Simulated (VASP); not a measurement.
CaIrO3 under changes of volume

One of the cells (11.190 Å³/atom); the others are scaled copies at fixed shape and fractional positions:

```
Ir Ca O
1.0
     1.58818   -4.85368    0.00000
     1.58818    4.85368    0.00000
     0.00000    0.00000    7.25799
Ir Ca O
2 2 6
Direct
  0.00000 0.00000 0.00000
  0.00000 0.00000 0.50000
  0.75271 0.24729 0.25000
  0.24729 0.75271 0.75000
  0.62763 0.37237 0.54828
  0.37237 0.62763 0.04828
  0.37237 0.62763 0.45172
  0.62763 0.37237 0.95172
  0.07514 0.92486 0.25000
  0.92486 0.07514 0.75000
```

| Quantity | Value |
| --- | --- |
| Program | VASP 6.6.1 |
| Functional | PBEsol |
| Potentials or basis | VASP PAW PBE potentials, release 64 (Ir, Ca_sv, O) |
| Cutoff | 520 eV |
| k mesh | 8 × 8 × 4 |
| Occupations | gaussian, width 0.02 eV |
| Spin | no spin polarisation |

```tsv
volume (Å³/atom)	energy over the lowest point (meV/atom)	pressure (GPa)	largest force (eV/Å)
10.742	14.23	10.0	0.439
10.966	3.68	4.8	0.212
11.190	0.00	0.1	0.007
11.413	2.45	-4.0	0.190
11.637	?	?	?
```

What does the run at 11.637 Å³/atom give?

Energy over the lowest point 10.37 meV/atom; pressure -7.7 GPa; largest force 0.367 eV/Å.

Worked out: A Birch-Murnaghan fit of order 2 (a polynomial in V^(-2/3)) to the other rows has its minimum at 11.21 Å³/atom with B0 = V·E''(V) = 219 GPa at fixed shape and positions, which overstates the stiffness. It gives 10.52 meV/atom at 11.637 Å³/atom, against the run's 10.37, and -dE/dV = -7.6 GPa, against -7.7.

Energies are extrapolated to zero smearing.

Caveats: the PAW data sets were made with another functional, which shifts forces and pressure a little.

Cost: 5 timed runs behind this (PBEsol equation of state; inputs of 10 atoms) took 68 to 86 s of wall time each (median 83 s), on 4 MPI ranks of AMD EPYC 9R45 (Zen 5). Launch command: `mpirun -np 4 vasp_std > vasp.out`. The hosts were shared with other jobs.
